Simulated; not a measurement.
## Ge-73 NMR of the central transition in NaTaGeO5

Cell: a Materials Project structure (computed, not necessarily an observed phase), taken as it stands.

Space group C2/c (No. 15); a = 7.0180, b = 8.9912, c = 7.5178 Å, β = 115.36°.

```
site  Wyckoff  site symmetry       x       y       z
  Na       4e              2  0.5000  0.1759  0.2500
  Ta       4a             -1  0.0000  0.0000  0.5000
  Ge       4e              2  0.5000  0.1801  0.7500
  O7       4e              2  0.5000  0.5634  0.7500
  O9       8f              1  0.4108  0.7082  0.3936
 O13       8f              1  0.3026  0.0572  0.5950
```

One atom of each set is listed; the run and its k-mesh use a cell of 16 atoms with edges of 5.70, 5.70, 7.52 Å.

Computed with an electronic-structure code: DFT, PBE, plane waves and PAW, scalar-relativistic, 420 eV cutoff, Γ-centred 5×5×4 k-points, Fermi–Dirac smearing 0.02 eV.

Ge-73 has I = 9/2 and Q = -196.0 mb (Pyykkö 2018); at 21.1 T its Larmor frequency is ν₀ = 31.4 MHz. Only the quadrupole interaction is simulated: positions count from each site's isotropic chemical shift, and J coupling is left out, as are shift anisotropy and dipolar coupling, which fast spinning averages.

(1) Simulate the second-order pattern (fast magic-angle spinning, Gaussian broadening 0.2 kHz) of site Ge (4 O at 1.76–1.77 Å).

Results:

(1) The calculation gives C_Q = 8.78 MHz and η = 0.59, so ν_Q = 0.366 MHz and the centre of gravity lies at -121 ppm (-3.80 kHz).

| offset (kHz) | height |
| --- | --- |
| -9.475 | 0 |
| -9.159 | 1 |
| -8.842 | 7 |
| -8.526 | 8 |
| -8.210 | 8 |
| -7.893 | 9 |
| -7.577 | 11 |
| -7.260 | 23 |
| -6.944 | 25 |
| -6.628 | 27 |
| -6.311 | 29 |
| -5.995 | 31 |
| -5.679 | 35 |
| -5.362 | 40 |
| -5.046 | 67 |
| -4.729 | 100 |
| -4.413 | 73 |
| -4.097 | 67 |
| -3.780 | 67 |
| -3.464 | 72 |
| -3.147 | 90 |
| -2.831 | 76 |
| -2.515 | 60 |
| -2.198 | 53 |
| -1.882 | 48 |
| -1.566 | 44 |
| -1.249 | 41 |
| -0.933 | 38 |
| -0.616 | 36 |
| -0.300 | 26 |
| 0.016 | 1 |
| 0.333 | 0 |

The run took 28 s of wall time (28 s of CPU time) and 0.82 GiB at its peak, on 1 thread of Intel Xeon 6975P-C (Granite Rapids) (x86_64; 16 cores open to the job, memory cap 3.0 GiB, no GPU), a shared host with a load of 0.4 a core.
